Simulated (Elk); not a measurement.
**Bands of HoSe**

```yaml
crystal:
  lattice:
    - [0.00000, 2.84000, 2.84000]
    - [2.84000, 0.00000, 2.84000]
    - [2.84000, 2.84000, 0.00000]
  atoms:
    - { symbol: Ho, position: [0.00000, 0.00000, 0.00000] }
    - { symbol: Se, position: [0.50000, 0.50000, 0.50000] }
```

Atom numbers follow the list: Ho1, Se2.

The cell comes from COD entry 9008648, which wasn't checked; take it as a given geometry.

Semilocal functionals without a Hubbard term describe localised f shells poorly; where the shell is localised, the real material differs.

Runs of this kind can end on a higher state of the open shell or of the magnetic order, so this needn't be the ground state of the method.

Spin–orbit coupling is left out, though it moves levels of the heavy atoms by tenths of an eV or more.

These are results of DFT, PBE, all-electron APW+lo, Dirac cores, scalar-relativistic bands (Elk 11.2.3 with local patches), not measurements.

Sampling and basis: a Γ-centred 9×9×9 k mesh, Fermi–Dirac smearing of 0.0544 eV, R·Kmax = 8 on the mean sphere radius, lmax = 10, spin-polarised from start moments Ho1 up, ending with a cell moment of 3.36 μB; no run of a second program bears this one out, and levels, gaps and moments can depend on Elk's basis and start.

Points in fractions of the reciprocal vectors of this cell: Γ (0, 0, 0), X (0.5, 0, 0.5), U (0.625, 0.25, 0.625), K (0.375, 0.375, 0.75), L (0.5, 0.5, 0.5), W (0.5, 0.25, 0.75). The path joins them by straight lines in the order Γ–X–U–K–Γ–L–W–X; legs that retrace an earlier one aren't tabulated. Energies are in eV from the Fermi level.

(1) Metal or insulator at this level of theory?

(2) Tabulate bands 16 to 23 of the spin-up channel, counted from the lowest band of the run, along the path.

Answers

(1) No gap opens: metallic or semimetallic.

(2) 
```
k (1/Å)  point  band 16  band 17  band 18  band 19  band 20  band 21  band 22  band 23
   0.00      Γ    -2.26    -2.23    -1.86    -1.84    -1.79     0.65     0.65     0.65
   0.16           -2.33    -2.25    -2.23    -1.98    -1.91     0.49     0.97     0.97
   0.32           -2.40    -2.36    -2.29    -2.15    -2.06     0.09     1.68     1.75
   0.47           -2.55    -2.55    -2.31    -2.18    -2.09    -0.40     2.05     2.07
   0.63           -2.70    -2.68    -2.33    -2.16    -2.08    -0.85     2.34     2.54
   0.79           -2.79    -2.77    -2.34    -2.12    -2.05    -1.21     2.62     2.94
   0.95           -2.84    -2.81    -2.35    -2.10    -2.03    -1.44     2.83     2.95
   1.11      X    -2.85    -2.83    -2.35    -2.09    -2.02    -1.52     2.78     2.91
   1.24           -2.90    -2.88    -2.35    -2.18    -2.11    -1.15     3.02     3.13
   1.37           -2.99    -2.96    -2.38    -2.24    -2.16    -0.50     3.58     3.75
   1.50      U    -3.06    -3.00    -2.39    -2.27    -2.21     0.29     3.87     3.99
   1.63           -3.08    -3.02    -2.38    -2.28    -2.22     0.73     3.20     3.78
   1.77           -3.09    -3.02    -2.37    -2.29    -2.24     1.44     2.30     3.69
   1.90           -3.09    -3.02    -2.34    -2.31    -2.25     1.44     2.30     3.70
   2.04           -3.09    -3.00    -2.33    -2.30    -2.25     0.72     3.20     3.79
   2.17      K    -3.06    -2.99    -2.33    -2.31    -2.21     0.28     3.87     3.99
   2.32           -3.07    -3.02    -2.33    -2.32    -2.24     1.35     3.40     3.47
   2.47           -3.07    -3.02    -2.33    -2.32    -2.25     2.58     2.77     2.85
   2.61           -3.03    -2.96    -2.33    -2.31    -2.26     2.18     2.25     2.78
   2.76           -2.95    -2.83    -2.31    -2.30    -2.27     1.67     1.71     2.35
   2.91           -2.80    -2.59    -2.31    -2.29    -2.27     1.24     1.26     1.95
   3.05           -2.49    -2.35    -2.27    -2.25    -2.21     0.92     0.93     1.36
   3.20           -2.28    -2.26    -2.15    -2.05    -1.94     0.72     0.73     0.87
   3.35      Γ    -2.26    -2.23    -1.86    -1.84    -1.79     0.65     0.65     0.65
   3.51           -2.28    -2.26    -2.19    -2.05    -2.03     0.74     0.80     0.81
   3.67           -2.51    -2.48    -2.32    -2.26    -2.24     0.84     1.20     1.20
   3.83           -2.83    -2.78    -2.35    -2.27    -2.27     1.07     1.78     1.79
   3.99           -3.01    -2.95    -2.37    -2.30    -2.27     1.47     2.52     2.52
   4.15           -3.07    -3.02    -2.38    -2.31    -2.26     2.08     3.27     3.28
   4.31      L    -3.09    -3.03    -2.38    -2.32    -2.26     2.57     3.55     3.67
   4.44           -3.09    -3.03    -2.39    -2.31    -2.26     2.44     3.34     3.70
   4.57           -3.09    -3.02    -2.38    -2.30    -2.27     2.22     2.84     3.86
   4.70           -3.09    -3.02    -2.37    -2.29    -2.27     2.02     2.32     4.08
   4.83           -3.09    -3.02    -2.36    -2.29    -2.26     1.90     1.96     4.00
   4.96           -3.09    -3.03    -2.35    -2.31    -2.24     1.82     1.84     3.38
   5.09      W    -3.07    -3.04    -2.34    -2.33    -2.22     1.81     1.82     3.08
   5.23           -3.07    -3.03    -2.35    -2.31    -2.20     0.72     2.93     3.04
   5.36           -3.02    -2.98    -2.35    -2.28    -2.17    -0.28     2.95     3.93
   5.50           -2.92    -2.89    -2.35    -2.20    -2.10    -1.09     2.87     3.33
   5.64      X    -2.85    -2.83    -2.35    -2.09    -2.02    -1.52     2.78     2.91
```

Timing: the Elk run behind this (2 atoms in its input) took 2.6 min of wall time on one thread (processor not recorded).
